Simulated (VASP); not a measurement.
Set up this calculation in VASP 6.6.1, as the native input.

```yaml
Task: single point
Functional: PBEsol
Potentials_or_basis: VASP PAW PBE potentials, release 64 (S, O, C)
Cutoff: 520 eV
k_mesh: 7 × 7 × 7
Occupations: tetrahedron
Spin: no spin polarisation
Dipole_correction: no
Further_INCAR_settings: ALGO = Fast; EDIFF = 1e-07; NBANDS = 15
```

The structure of CSO lies in POSCAR:

```
CSO
1.0
    3.2939890256      1.9017854506      2.0235195782
   -3.2939890256      1.9017854506      2.0235195782
    0.0000000000     -3.8035709013      2.0235195782
S O C
1 1 1
Direct
    0.5410040000      0.5410040000      0.5410040000
    0.9914930000      0.9914930000      0.9914930000
    0.7977030000      0.7977030000      0.7977030000
```

The cell comes from a database or a generator and needn't be the stable form of this composition.

The input as run:

INCAR

```
ALGO     = Fast           # electronic algorithm
EDIFF    = 1E-7           # SCF threshold, eV
ENCUT    = 520            # plane-wave cutoff, eV
GGA      = PS             # functional
ISIF     = 2              # what is computed and relaxed
ISMEAR   = -5             # smearing method
LASPH    = True           # aspherical terms in the spheres
LCHARG   = True           # write CHGCAR
LELF     = True           # ELF
LREAL    = False          # projectors in reciprocal space
LVHAR    = True         
LWAVE    = False          # write WAVECAR
NBANDS   = 15             # bands
NELM     = 60             # most SCF steps
PREC     = Accurate       # precision mode
SIGMA    = 0.1            # smearing width, eV
```

KPOINTS

```
k-points
0
Gamma
  7 7 7
```

Potentials or basis: VASP PAW PBE potentials, release 64 (S, O, C).

Run with:

```bash
$ cat potpaw_PBE.64/S/POTCAR potpaw_PBE.64/O/POTCAR potpaw_PBE.64/C/POTCAR > POTCAR
$ mpirun -np 1 vasp_std > vasp.out
```

Results of the run:

```yaml
Pressure: -0.5 GPa
Largest_force: 0.198 eV/Å
Band_gap_on_the_k_mesh: 4.91 eV, indirect (least direct gap 5.05 eV)
```

Caveat: the standard files for N, O and F lose accuracy on very short bonds; the PAW data sets were made with another functional, which shifts forces and pressure a little; an odd mesh through Γ misses points on the zone boundary, where band edges often lie.

Run time: 32 s on 1 thread of Intel(R) Xeon(R) Platinum 8259CL CPU @ 2.50GHz (Skylake/Cascade Lake), on a shared host, peak memory 0.2 GiB.
